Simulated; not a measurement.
Zn2SeS from a database structure: a one-shot G0W0 calculation (G0W0@LDA with 317 empty bands, a screening cutoff of 140 eV and a 4×4×4 mesh). The geometry is the r2SCAN minimum.

```yaml
crystal:
  lattice:
    - [1.9539220139, 1.1280974007, 6.3872668826]
    - [-1.9539220139, 1.1280974007, 6.3872668826]
    - [0.0, -2.2561948014, 6.3872668826]
  atoms:
    - { symbol: Zn, position: [0.0037738626, 0.0037738626, 0.0037738626] }
    - { symbol: Zn, position: [0.4963944496, 0.4963944496, 0.4963944496] }
    - { symbol: Se, position: [0.624441102, 0.624441102, 0.624441102] }
    - { symbol: S, position: [0.1253895859, 0.1253895859, 0.1253895859] }
kpoints:
  mp_grid: { grid: [4, 4, 4] }
hamiltonian:
  xc: lda
scf:
  occupations: { method: fixed }
gw:
  n_empty_bands: 317
  ecut_chi: 140
  qp_bands: [v2, c2]
  qp_kpoints: band_edges
  screening: { model: contour_deformation }
```

In the abridged output below, numbers in square brackets stand for lines, or ends of lines, that were taken out.
```
Functional definition: SPW92
Crystal: 4 atoms, lattice volume = 84.473 Å³
Basis set: ecut = 420 eV, 1701 PW (Γ)
Bands: 28, of which v1, the nominal top of the filled ones, is band 23 counted from 1 (22 counted from 0)
[1]
preconditioner: auto → Resta (q_TF=auto, 2.465 Å⁻¹)  ε∞=6.0  [insulator: Δε(μ)=1.223 eV  ℏωp=24.2 eV]
SCF 1 converged in 9 iterations: F = -12748.121864 eV  dr2 = 7.40e-9
SCF converged after 9 iterations
Free energy (F): -12748.121864 eV
Fermi energy:    6.259100 eV
--- Band table (eV; the first three rows and the last of 13) ---
  k-point 0: bands = […, 0.7180, 5.0744, 5.0744, 6.0588, 6.2591, 6.2591, 7.4903, 8.8718, 12.0122, 12.0122, …]
  k-point 1: bands = […, 1.2639, 3.1316, 3.6331, 4.5693, 5.3193, 5.4611, 9.5200, 10.2738, 11.1926, 12.2019, …]
  k-point 2: bands = […, 1.3569, 1.5520, 3.4792, 3.7191, 4.1540, 4.8094, 9.7335, 10.1586, 11.6027, 11.8193, …]
  k-point 12: bands = […, 2.9228, 3.1729, 5.2349, 5.2349, 6.0145, 6.0145, 8.7430, 9.2637, 12.3535, 12.4919, …]
--- G₀W₀: contour deformation, 7 samples at zero and on the imaginary axis and 1 off it, 64 q-points, 317 empty bands' worth ---
    ik  band        ε_KS         Σx   Σc(E_QP)       V_xc       Z   E_QP_lin       E_QP  E_QP is
     0    22      6.2591   -22.0241     2.2003   -19.1862  0.7605     5.6092     5.6215  root
     0    23      6.2591   -22.0241     2.2003   -19.1862  0.7605     5.6092     5.6215  root
     0    24      7.4903    -9.5367    -4.0167   -14.1406  0.7861     8.0866     8.0775  root
     0    25      8.8718    -8.8459    -4.2857   -13.7694  0.7841     9.5218     9.5097  root
     3    22      5.5986   -21.5446     2.2581   -18.6446  0.7555     4.9443     4.9567  root
     3    23  [2]
     3    24      8.9540    -9.0239    -4.2383   -13.8636  0.7811     9.5657     9.5554  root
     3    25      9.9645    -8.1785    -4.2212   -12.9191  0.7817    10.4915    10.4838  root
     6    22      5.2221   -20.8153     2.2990   -17.8593  0.7540     4.5514     4.5651  root
     6    23      5.3005   -20.7581     2.3646   -17.7186  0.7540     4.6105     4.6256  root
     6    24      8.7834    -8.8521    -4.1617   -13.6072  0.7848     9.3865     9.3766  root
     6    25      9.0650    -7.4330    -3.7705   -11.5566  0.7929     9.4211     9.4181  root
     7    22      6.1448   -21.6642     2.1913   -18.8321  0.7606     5.4914     5.5040  root
     7    23      6.1448   -21.6642     2.1913   -18.8321  0.7606     5.4914     5.5040  root
     7    24      8.3657    -9.8643    -4.0460   -14.4526  0.7772     8.9160     8.9081  root
     7    25      9.0202    -9.0464    -4.2759   -13.9599  0.7836     9.6700     9.6578  root
    11    22      4.3339   -20.0989     2.6397   -16.7675  0.7424     3.6251     3.6422  root
    11    23      4.6224   -19.7189     2.3603   -16.6774  0.7516     3.9252     3.9413  root
    11    24      9.8688    -8.3722    -4.1257   -13.0121  0.7834    10.3904    10.3830  root
    11    25  [3]
    12    22      6.0145   -21.1788     2.1701   -18.3640  0.7610     5.3569     5.3699  root
    12    23  [4]
    12    24      8.7430    -8.6883    -4.3894   -13.6875  0.7766     9.3640     9.3529  root
    12    25      9.2637    -9.0485    -4.3448   -14.0369  0.7818     9.9200     9.9073  root
```

The points are ik 0 = (0, 0, 0) (Γ), ik 3 = (0, 1/4, 1/4), ik 6 = (0, -1/2, -1/2), ik 7 = (1/4, 1/4, 1/4), ik 11 = (1/4, -1/2, -1/4), ik 12 = (-1/2, -1/2, -1/2); band 23 is the last filled one.

Problem. Give the withheld lines. They hold quasiparticle rows, the symmetry found.

Solution.
```
[1]
Symmetry: 6 space group operations
Space group: R3m (ITA 160)
[2]
     3    23      5.7243   -21.3271     2.2828   -18.3863  0.7571     5.0526     5.0663  root
[3]
    11    25     10.0029    -8.2264    -4.1321   -12.8447  0.7834    10.4955    10.4890  root
[4]
    12    23      6.0145   -21.1788     2.1701   -18.3640  0.7610     5.3569     5.3699  root
```
The trailing digits, and the zero of the energies, depend on the potentials and thresholds.

Run as `dft run input.yaml --threads 2 --pin off --max-ram 3686MiB --backend cpu --events-out ev --progress --plain --runs-dir out`.

Problem. What wall time did it need on 2 threads of Intel(R) Xeon(R) 6975P-C (Granite Rapids), with other jobs on the host, and what peak of host memory did it reach?

Solution. About 2.9 min, with a peak of 1 GiB.

Calculated for a static, non-magnetic cell.

Spin-orbit coupling is left out.

With a shallow d shell on the cation, G0W0 converges slowly in bands and cutoff, so these values are in doubt.
